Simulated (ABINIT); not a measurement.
# GeS2 (P4_2/nmc) in ABINIT: reference runs

How does GeS2 come out in PBE? The cell is run as given and disturbed.

Program: ABINIT 10.8.3 (patched build). These are calculated values, not measurements. Logs are shortened: lines on timing, memory, paths and dates and some standing lists are left out, and cuts for length are marked. The log counts tension as positive stress, the text compression.

### Step 1. Starting point

The structure is tetragonal, space group P4_2/nmc (No. 137). The conventional cell has a = 3.487 Å, b = 3.487 Å, c = 11.380 Å, α = 90.00°, β = 90.00°, γ = 90.00°. Ge (site symmetry -4m2) is surrounded by 4 S at 2.24 Å. Around S (site symmetry 2mm) lie 2 Ge at 2.24 Å.

Measurements of this composition are mostly on another form, of space group No. 14.

### Step 2. Single point, PBE

The input, run.abi:

```
pp_dirpath "./"
pseudos "Ge.GGA_PBE-JTH.xml, S.GGA_PBE-JTH.xml"

structure "poscar:POSCAR"
natom 6

ecut 22.0
pawecutdg 44.0

kptopt 1
ngkpt 8 8 3
nshiftk 1
shiftk 0.0 0.0 0.0

ixc 11

nband 32
occopt 3
tsmear 0.05 eV

nstep 100
tolvrs 1.0e-9

iomode 3
prtwf 0
prtden 0
prteig 0
prtebands 0
enunit 2
prtvol 2
```

The input, POSCAR:

```
GeS2
1.0
    3.4873495500      0.0000000000      0.0000000000
    0.0000000000      3.4873495500      0.0000000000
    0.0000000000      0.0000000000     11.3804262100
Ge S
2 4
Direct
    0.5000000000      0.5000000000      0.0000000000  Ge
    0.0000000000      0.0000000000      0.5000000000  Ge
    0.5000000000      0.0000000000      0.1234563400  S
    0.5000000000      0.0000000000      0.6234563400  S
    0.0000000000      0.5000000000      0.3765436600  S
    0.0000000000      0.5000000000      0.8765436600  S
```

Potentials or basis: JTH PAW PBE v2.0.

Started as:

```sh
> abinit run.abi > log 2>&1
```

run.abo:

```text
.Version 10.8.3 of ABINIT
 Symmetries : space group P4_2/n m c (#137); Bravais tP (primitive tetrag.)
================================================================================
 Values of the parameters that define the memory need of the present run
     intxc =       0    ionmov =       0      iscf =      17    lmnmax =      18
     lnmax =       6     mgfft =      96  mpssoang =       3    mqgrid =    6422
     natom =       6  nloc_mem =       2    nspden =       1   nspinor =       1
    nsppol =       1      nsym =      16    n1xccc =       1    ntypat =       2
    occopt =       3   xclevel =       2
       mpw =        4638          nfft =       86400          nkpt =          30
 PAW method is used; the additional fine FFT grid is defined by:
   mgfftf=       135    nfftf =    216000
================================================================================
================================================================================

--------------------------------------------------------------------------------
------------- Echo of variables that govern the present computation ------------
--------------------------------------------------------------------------------
 -outvars: echo values of preprocessed input variables --------
            acell      1.0000000000E+00  1.0000000000E+00  1.0000000000E+00 Bohr
              amu      7.26100000E+01  3.20660000E+01
             ecut      2.20000000E+01 Hartree
           enunit           2
              ixc          11
         kptrlatt        8    0    0      0    8    0      0    0    3
          kptrlen      5.27210844E+01
            natom           6
            nband          32
            ngfft          30      30      96
          ngfftdg          40      40     135
             nkpt          30
            nstep         100
             nsym          16
           ntypat           2
           occopt           3
        pawecutdg      4.40000000E+01 Hartree
         pawxcdev           0
           prtden           0
        prtebands           0
           prteig           0
           prtvol           2
            prtwf           0
            rprim      6.5901355548E+00  0.0000000000E+00  0.0000000000E+00
                       0.0000000000E+00  6.5901355548E+00  0.0000000000E+00
                       0.0000000000E+00  0.0000000000E+00  2.1505888733E+01
          spgroup         137
           tolvrs      1.00000000E-09
           tsmear      1.83746611E-03 Hartree
            typat      1  1  2  2  2  2
           useylm           1
           xangst      1.7436747750E+00  1.7436747750E+00  0.0000000000E+00
                       0.0000000000E+00  0.0000000000E+00  5.6902131050E+00
                       1.7436747750E+00  0.0000000000E+00  1.4049857675E+00
                       1.7436747750E+00  0.0000000000E+00  7.0951988725E+00
                       0.0000000000E+00  1.7436747750E+00  4.2852273375E+00
                       0.0000000000E+00  1.7436747750E+00  9.9754404425E+00
            xcart      3.2950677774E+00  3.2950677774E+00  0.0000000000E+00
                       0.0000000000E+00  0.0000000000E+00  1.0752944367E+01
                       3.2950677774E+00  0.0000000000E+00  2.6550383114E+00
                       3.2950677774E+00  0.0000000000E+00  1.3407982678E+01
                       0.0000000000E+00  3.2950677774E+00  8.0979060551E+00
                       0.0000000000E+00  3.2950677774E+00  1.8850850422E+01
             xred      5.0000000000E-01  5.0000000000E-01  0.0000000000E+00
                       0.0000000000E+00  0.0000000000E+00  5.0000000000E-01
                       5.0000000000E-01  0.0000000000E+00  1.2345634000E-01
                       5.0000000000E-01  0.0000000000E+00  6.2345634000E-01
                       0.0000000000E+00  5.0000000000E-01  3.7654366000E-01
                       0.0000000000E+00  5.0000000000E-01  8.7654366000E-01
            znucl       32.00000   16.00000

================================================================================

 chkinp: Checking input parameters for consistency.

[... 618 lines left out ...]
   2.00000    2.00000    0.00000    0.00000    0.00000    0.00000    0.00000    0.00000
 kpt#  30, nband= 32, wtk=  0.01042, kpt=  0.5000  0.5000  0.3333 (reduced coord)
  -0.76226   -0.76226   -0.76226   -0.76226   -0.76028   -0.76028   -0.76012   -0.76012
  -0.75965   -0.75964   -0.28494   -0.28494   -0.28476   -0.28476   -0.18797   -0.18793
  -0.03347   -0.03345    0.03774    0.03774    0.04151    0.04151    0.05233    0.05235
   0.09350    0.09351    0.23538    0.23540    0.27022    0.27022    0.29074    0.29074
      occupation numbers for kpt#  30
   2.00000    2.00000    2.00000    2.00000    2.00000    2.00000    2.00000    2.00000
   2.00000    2.00000    2.00000    2.00000    2.00000    2.00000    2.00000    2.00000
   2.00000    2.00000    2.00000    2.00000    2.00000    2.00000    2.00000    2.00000
   2.00000    2.00000    0.00000    0.00000    0.00000    0.00000    0.00000    0.00000
 Fermi (or HOMO) energy (eV) =   4.98367   Average Vxc (eV)=  -8.99365
 Eigenvalues (   eV  ) for nkpt=  30  k points:
 kpt#   1, nband= 32, wtk=  0.00521, kpt=  0.0000  0.0000  0.0000 (reduced coord)
 -20.73768  -20.73754  -20.72335  -20.72335  -20.72320  -20.72320  -20.70130  -20.70109
 -20.65619  -20.65599  -10.51142  -10.37836   -8.51013   -8.19620   -2.15985   -1.24671
   1.14031    1.14031    1.26202    1.26202    1.51895    3.13993    3.78581    3.78581
   4.09659    4.09659    5.46606    6.23162    6.40810    6.48725    9.95534    9.96722
 kpt#   2, nband= 32, wtk=  0.02083, kpt=  0.1250  0.0000  0.0000 (reduced coord)
 -20.73616  -20.73603  -20.72415  -20.72400  -20.72322  -20.72307  -20.70022  -20.69998
 -20.65714  -20.65702  -10.38132  -10.25152   -8.44853   -8.15503   -2.20706   -1.54118
   0.38995    0.65183    1.21292    1.32863    1.66857    2.88115    3.47963    3.56397
   3.84774    4.13896    5.87854    6.35411    7.28821    7.31986    9.77826    9.86185
 kpt#   3, nband= 32, wtk=  0.02083, kpt=  0.2500  0.0000  0.0000 (reduced coord)
 -20.73712  -20.73699  -20.72282  -20.72269  -20.72227  -20.72214  -20.69667  -20.69645
 -20.65953  -20.65940  -10.01776   -9.90076   -8.30309   -8.07521   -2.66254   -2.49276
  -0.37804    0.19385    1.40014    1.44819    1.49561    2.19417    2.92948    3.00825
   4.01111    4.24228    6.09432    6.33521    8.45174    8.61269    9.43555    9.75510
 kpt#   4, nband= 32, wtk=  0.02083, kpt=  0.3750  0.0000  0.0000 (reduced coord)
 -20.74156  -20.74141  -20.72249  -20.72230  -20.71844  -20.71831  -20.69176  -20.69160
[... 118 lines left out ...]
 kpt#  28, nband= 32, wtk=  0.04167, kpt=  0.3750  0.3750  0.3333 (reduced coord)
 -20.74053  -20.74040  -20.73956  -20.73941  -20.69119  -20.69107  -20.69026  -20.69011
 -20.66881  -20.66869   -8.44113   -8.41192   -7.82901   -7.80740   -4.34982   -4.32496
  -0.89620   -0.84568    0.67953    0.73778    1.12740    1.23995    1.85696    2.04984
   2.78940    2.95102    6.45347    6.61778    7.94316    8.07440    8.12383    8.42240
 kpt#  29, nband= 32, wtk=  0.04167, kpt=  0.5000  0.3750  0.3333 (reduced coord)
 -20.74247  -20.74233  -20.73980  -20.73967  -20.69026  -20.69012  -20.68676  -20.68663
 -20.66994  -20.66982   -8.09210   -8.09156   -7.81434   -7.81386   -4.71061   -4.70982
  -0.86280   -0.86221    0.71355    0.71389    1.21018    1.21050    1.76039    1.76074
   2.73282    2.73313    6.42585    6.42629    7.69636    7.69654    8.12668    8.12682
 kpt#  30, nband= 32, wtk=  0.01042, kpt=  0.5000  0.5000  0.3333 (reduced coord)
 -20.74224  -20.74224  -20.74207  -20.74207  -20.68836  -20.68822  -20.68397  -20.68385
 -20.67106  -20.67094   -7.75352   -7.75352   -7.74866   -7.74866   -5.11481   -5.11397
  -0.91080   -0.91021    1.02686    1.02686    1.12956    1.12956    1.42408    1.42444
   2.54430    2.54462    6.40515    6.40561    7.35294    7.35294    7.91147    7.91147
 Total charge density [el/Bohr^3]
)     Maximum=    1.6471E+00  at reduced coord.    0.5000    0.5000    0.0000
)Next maximum=    1.6390E+00  at reduced coord.    0.0000    0.0000    0.5037
)     Minimum=   -2.2737E-01  at reduced coord.    0.0000    0.5000    0.3778
)Next minimum=   -2.2737E-01  at reduced coord.    0.5000    0.0000    0.6222
   Integrated=    5.2000E+01

--- !EnergyTerms
iteration_state     : {dtset: 1, }
comment             : Components of total free energy in Hartree
kinetic             :  3.07824775347633E+01
hartree             :  6.90815449285148E+01
xc                  : -1.93174056539983E+01
Ewald energy        : -1.12375610027210E+02
psp_core            :  2.97667446120694E+00
local_psp           : -2.07312717276510E+02
PAW spherical_terms :  3.65235129379482E+00
internal            : -2.32512684739438E+02
'-kT*entropy'       : -3.09496861642862E-08
total_energy        : -2.32512684770388E+02
total_energy_eV     : -6.32699247237704E+03
...

--- !EnergyTermsDC
iteration_state     : {dtset: 1, }
comment             : '"Double-counting" decomposition of free energy'
band_energy         : -1.70278908881156E+01
Ewald energy        : -1.12375610027210E+02
psp_core            :  2.97667446120694E+00
xc_dc               : -6.75206901729825E+01
PAW spherical_terms : -3.85651627015358E+01
internal            : -2.32512679328637E+02
'-kT*entropy'       : -3.09496861642862E-08
total_energy_dc     : -2.32512679359586E+02
total_energy_dc_eV  : -6.32699232514164E+03
...

--- !EnergyTermsWithPAWCore
iteration_state     : {dtset: 1, }
comment             : 'Components of total free energy, including PAW core contributions'
Total energy        : -5.79483979156634E+03
Total energy DC     : -5.79483978615554E+03
Total energy (eV)   : -1.57685623801892E+05
Total energy DC (eV): -1.57685623654656E+05
...

 Cartesian components of stress tensor (hartree/bohr^3)
  sigma(1 1)= -7.19755684E-05  sigma(3 2)=  0.00000000E+00
  sigma(2 2)= -7.19755684E-05  sigma(3 1)=  0.00000000E+00
  sigma(3 3)= -9.81532839E-05  sigma(2 1)=  0.00000000E+00

-Cartesian components of stress tensor (GPa)         [Pressure=  2.3743E+00 GPa]
- sigma(1 1)= -2.11759433E+00  sigma(3 2)=  0.00000000E+00
- sigma(2 2)= -2.11759433E+00  sigma(3 1)=  0.00000000E+00
- sigma(3 3)= -2.88776931E+00  sigma(2 1)=  0.00000000E+00

== END DATASET(S) ==============================================================
================================================================================

 -outvars: echo values of variables after computation  --------
            acell      1.0000000000E+00  1.0000000000E+00  1.0000000000E+00 Bohr
           etotal     -2.3251267936E+02
            fcart     -1.5960438621E-31 -2.0075239204E-31 -1.4456028966E-19
                      -1.5960438621E-31 -2.0075239204E-31 -1.4456028967E-19
                      -1.5960438621E-31 -2.1160050266E-30  6.2066702670E-03
                      -2.0748570208E-30 -2.0075239204E-31  6.2066702670E-03
                      -1.1172307035E-30  3.8691594564E-30 -6.2066702670E-03
                       3.6709008829E-30 -1.1508972537E-30 -6.2066702670E-03
            rprim      6.5901355548E+00  0.0000000000E+00  0.0000000000E+00
                       0.0000000000E+00  6.5901355548E+00  0.0000000000E+00
                       0.0000000000E+00  0.0000000000E+00  2.1505888733E+01
           strten     -7.1975568447E-05 -7.1975568447E-05 -9.8153283935E-05
                       0.0000000000E+00  0.0000000000E+00  0.0000000000E+00
           xangst      1.7436747750E+00  1.7436747750E+00  0.0000000000E+00
                       0.0000000000E+00  0.0000000000E+00  5.6902131050E+00
                       1.7436747750E+00  0.0000000000E+00  1.4049857675E+00
                       1.7436747750E+00  0.0000000000E+00  7.0951988725E+00
                       0.0000000000E+00  1.7436747750E+00  4.2852273375E+00
                       0.0000000000E+00  1.7436747750E+00  9.9754404425E+00
             xred      5.0000000000E-01  5.0000000000E-01  0.0000000000E+00
                       0.0000000000E+00  0.0000000000E+00  5.0000000000E-01
                       5.0000000000E-01  0.0000000000E+00  1.2345634000E-01
                       5.0000000000E-01  0.0000000000E+00  6.2345634000E-01
                       0.0000000000E+00  5.0000000000E-01  3.7654366000E-01
                       0.0000000000E+00  5.0000000000E-01  8.7654366000E-01
 Calculation completed.
```

Wall time 2.3 min (1 thread of Intel Xeon 6975P-C (Granite Rapids), shared host); peak memory 0.26 GiB.

Results:

- Free energy: -6326.9923 eV
- Pressure: 2.4 GPa
- Largest force: 0.319 eV/Å
- Band gap on the k mesh: 1.13 eV, indirect (least direct gap 1.37 eV)
- Valence electrons inside the program's atomic spheres: Ge 12.40, 12.38; S 3.58

Forces in eV/Å, atoms in the order of the input:
```
Ge   0.000  0.000  0.000
Ge   0.000  0.000  0.000
S    0.000  0.000  0.319
S    0.000  0.000  0.319
S    0.000  0.000 -0.319
S    0.000  0.000 -0.319
```

Levels at points of the mesh, in eV from the valence-band top:
```
           k point  band 23  band 24  band 25  band 26  band 27  band 28  band 29  band 30
(0.00, 0.00, 0.00)    -0.55    -0.55    -0.24    -0.24     1.13     1.89     2.07     2.15
(0.50, 0.00, 0.00)    -1.73    -1.73     0.00     0.00     1.68     1.68     4.44     4.44
(0.50, 0.50, 0.00)    -2.93    -2.93    -1.76    -1.76     2.01     2.01     2.77     2.77
```

Caveat: an odd mesh through Γ misses points on the zone boundary, where band edges often lie; this functional lacks dispersion, which binds the layers, so the pressure and a relaxed spacing across them are unreliable.

(Part 1 of 2 ends here.)
